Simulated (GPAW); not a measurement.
LaTiO3 in GPAW: convergence with density grid spacing (A)

Input of the first run (density grid spacing (A) 0.2); the others differ in this setting and in those tied to it:

File run.py:

```python
from ase.dft.bandgap import bandgap
from ase.io import read, write
from ase.units import GPa
from gpaw import GPAW, PW

atoms = read('LaTiO3.xyz')

calc = GPAW(mode=PW(800),
            h=0.2,
            xc='PBE',
            kpts={'size': (5, 5, 5), 'gamma': True},
            occupations={'name': 'fermi-dirac', 'width': 0.05},
            nbands=41,
            convergence={'density': 1e-05, 'energy': 1e-05},
            maxiter=100,
            txt='gpaw.txt')
atoms.calc = calc
energy = atoms.get_potential_energy()
forces = atoms.get_forces()
stress = atoms.get_stress()
calc.write('gs.gpw')
write('result.traj', atoms)
print(f'Energy: {energy:.6f} eV')
print('Forces (eV/A):')
print(forces.round(4))
print('Stress (GPa):', (stress / GPa).round(3))
print('Fermi level:', round(calc.get_fermi_level(), 4), 'eV')
print(f'Gap: {bandgap(calc)[0]:.4f} eV, direct: {bandgap(calc, direct=True)[0]:.4f} eV')
```

LaTiO3.xyz

```xyz
5
Lattice="3.9200000000 0.0000000000 0.0000000000 0.0000000000 3.9200000000 0.0000000000 0.0000000000 0.0000000000 3.9200000000" Properties=species:S:1:pos:R:3 pbc="T T T"
La     0.0000000000      0.0000000000      0.0000000000
Ti     1.9600000000      1.9600000000      1.9600000000
O      1.9600000000      0.0000000000      1.9600000000
O      0.0000000000      1.9600000000      1.9600000000
O      1.9600000000      1.9600000000      0.0000000000
```

Potentials or basis: GPAW PAW data sets (gpaw-data 1.2.1), pw.

Command:

```sh
$ OMP_NUM_THREADS=1 python run.py
```

Measurements of this composition are mostly on another form, of space group No. 62.

Hardware: 1 thread of AMD EPYC 9R45 (Zen 5) (shared host).

Problem. The values tried are 0.24, 0.2, 0.17, 0.15, 0.13, 0.11, 0.09, loosest first. From which on does the pressure stay within 0.1 GPa of the tightest run that finished?

Solution. From 0.17 on.

| density grid spacing (A) | energy less the tightest run, at zero smearing (meV/atom) | pressure (GPa) | SCF cycles | CPU time (s) | peak memory (GiB) |
| --- | --- | --- | --- | --- | --- |
| 0.24 | crashed | - | - | - | - |
| 0.2 | -10.24 | 6.59 | 12 | 8.8 | 0.21 |
| 0.17 | -0.42 | 6.06 | 12 | 11 | 0.22 |
| 0.15 | -0.03 | 6.04 | 12 | 14 | 0.24 |
| 0.13 | -0.02 | 6.04 | 12 | 14 | 0.27 |
| 0.11 | -0.01 | 6.03 | 12 | 20 | 0.32 |
| 0.09 | 0.00 | 6.03 | 12 | 36 | 0.48 |

Against the tightest run, the energy stays within 1 meV/atom from 0.17 on. The tightest run that finished is the yardstick and may itself not be fully converged.

Caveat, for the tightest run too: one-centre terms of the f shell are cut off; an odd number of electrons without spin polarisation forces a metal; a magnetic or distorted state may lie lower; semilocal functionals often make such compounds metallic where correlation or magnetic order opens a gap, which also shifts bond lengths. Spin-orbit coupling is left out, which matters for the levels of La.
